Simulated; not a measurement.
## GaAs: stationary points along a deformation path

The calculation used DFT PBE, scalar-relativistic, plane waves, PAW. Settings: plane waves to 420 eV, k-mesh 12×12×6 (Γ-centred), Gaussian smearing 0.03 eV. No spin polarisation. Energies are free energies at this smearing, counted from the undisturbed cell; pressure is positive in compression.

Reference structure (relaxed at this level; this wurtzite form isn't the usual structure):

```
Ga As
1.0
     4.04920    0.00000    0.00000
    -2.02460    3.50671    0.00000
     0.00000    0.00000    6.67298
Ga As
2 2
Direct
  0.33333 0.66667 0.99991
  0.66667 0.33333 0.49991
  0.33333 0.66667 0.37409
  0.66667 0.33333 0.87409
```

At fixed volume and fractional coordinates, lengths along (0.000, 0.000, 1.000) are scaled against those across it; ρ is that ratio over its starting value. V = 23.688 Å³/atom. Δσ is the stress along the axis less the mean stress across it (compression positive).

```
    ρ  ΔE (meV/atom)  Δσ (GPa) space group
0.850          216.9     29.14       P6_3mc
0.920           53.0     13.40       P6_3mc
1.000            0.0      0.01       P6_3mc
1.100           57.5    -11.67       P6_3mc
1.200          193.3    -19.63       P6_3mc
```

Problem. How does the stress give the slope of the energy, and where is the energy stationary?

Solution. Along the path d ln(length) is 2/3 d ln ρ on the axis and −1/3 d ln ρ across it, so dE/d ln ρ = −(2/3) V Δσ: the energy falls with ρ where Δσ is positive. Δσ vanishes or changes sign at ρ = 1.000 (P6_3mc), a minimum at 0.0 meV/atom. Pairs of stationary points between two samples would go unseen, and could change a minimum read from distant neighbours into a maximum.

Problem. Integrate that slope from ρ = 1 to 0.850 by the trapezoid rule.

Solution. With V/N in Å³ and 1 eV/Å³ = 160.2 GPa the slopes at ρ = 1.000, 0.920, 0.850 are -1, -1321, -2873 meV/atom per unit of ln ρ. The steps add 55.1 + 165.9 = 221.0 meV/atom, against 216.9 from the energies; the trapezoid rule misses the curvature of the slope within each step.

Forces appear on the atoms along this scan, and letting them relax would lower the energy and soften the response. The gap closes along the scan, which can put kinks into the curve.

Timing: 5 of the runs behind this (PBE single point; inputs of 4 atoms) took 17 to 21 s of wall time each (median 19 s), on one thread of AMD EPYC 7R43 (Zen 3). Launch command: `dft run input.yaml --threads 1 --pin off --max-ram 2560MiB --backend cpu --events-out ev --progress --plain --runs-dir out`. The hosts were shared with other jobs. The program was a development build.
